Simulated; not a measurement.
# A series in displacement on BN

Results calculated with an electronic-structure code, not measured. All atoms of one element of a crystal moved along a line, all else fixed, by plane-wave density functional theory with PAW datasets, free energies less that of the undisturbed cell, pressure positive in compression; scalar-relativistic.

The cell before atoms are moved (space group P6_3mc, No. 186):
```
BN
1.0
      2.5539     0.0000     0.0000
     -1.2770     2.2118     0.0000
      0.0000     0.0000     4.2269
B N
2 2
Direct
  0.66670 0.33330 0.99970
  0.33330 0.66670 0.49970
  0.66670 0.33330 0.62530
  0.33330 0.66670 0.12530
```

Settings of every row: functional PBEsol; dispersion none; spin none; wave cutoff 420 eV; k mesh 12x12x6; occupations gaussian; smearing width 0.05 eV; k shift 0x0x0; start as given; moved element N; direction 0, 0, 1 Cartesian unit vector.

Limits: reference crystal is not relaxed; semilocal functionals tend to give too small a gap.

```
row  displacement (Å)  force along direction (eV/Å summed over the moved atoms)  energy change (eV a cell)  pressure (GPa)  gap on mesh (eV)
  1              -0.3                                                      4.86                     1.1379          11.228             3.792
  2            -0.225                                                         ?                          ?               ?                 ?
  3             -0.15                                                      4.49                     0.3918           0.494             4.996
  4            -0.075                                                      2.80                     0.1113          -3.738             5.344
  5                 0                                                     -0.03                          0          -5.907             4.986
  6             0.075                                                     -4.01                     0.1441          -4.906             3.815
  7              0.15                                                     -9.17                     0.6309             0.5             2.677
  8             0.225                                                    -15.63                     1.5524          11.721             1.649
  9            0.2625                                                    -19.45                     2.2088          20.019             1.206
 10               0.3                                                    -23.74                     3.0169          30.421             0.829
```

Question: what force along direction should row 2 give?

Worked fit of force along direction. Take t = displacement, in Å. The shown rows have t = -0.3, -0.15, -0.075, 0, 0.075, 0.15, 0.225, 0.2625, 0.3. Least squares give force along direction = 0.009 − 46.921 × t − 104.23 × t² eV/Å summed over the moved atoms; a straight line predicts inner rows, each left out in turn, worse (root mean square 3.1 against 0.19 eV/Å summed over the moved atoms). The rows lie off it by 0.16, -0.21, -0.14, -0.04, 0.09, 0.20, 0.19, 0.04, -0.29 (root mean square 0.17 eV/Å summed over the moved atoms). The withheld row has t = -0.225, so the fit gives 0.009 − 46.921 × (-0.225) − 104.23 × (-0.225)² = 5.29 eV/Å summed over the moved atoms.

The calculation gave 5.12 eV/Å summed over the moved atoms. The fit lies 0.17 eV/Å summed over the moved atoms (3.3 % of the value, 0.59 % of the column's range) above it; its largest miss of a shown row is 0.29 eV/Å summed over the moved atoms.

The other values of row 2: energy change 0.7586 eV a cell; pressure 5.786 GPa; gap on mesh 4.313 eV.
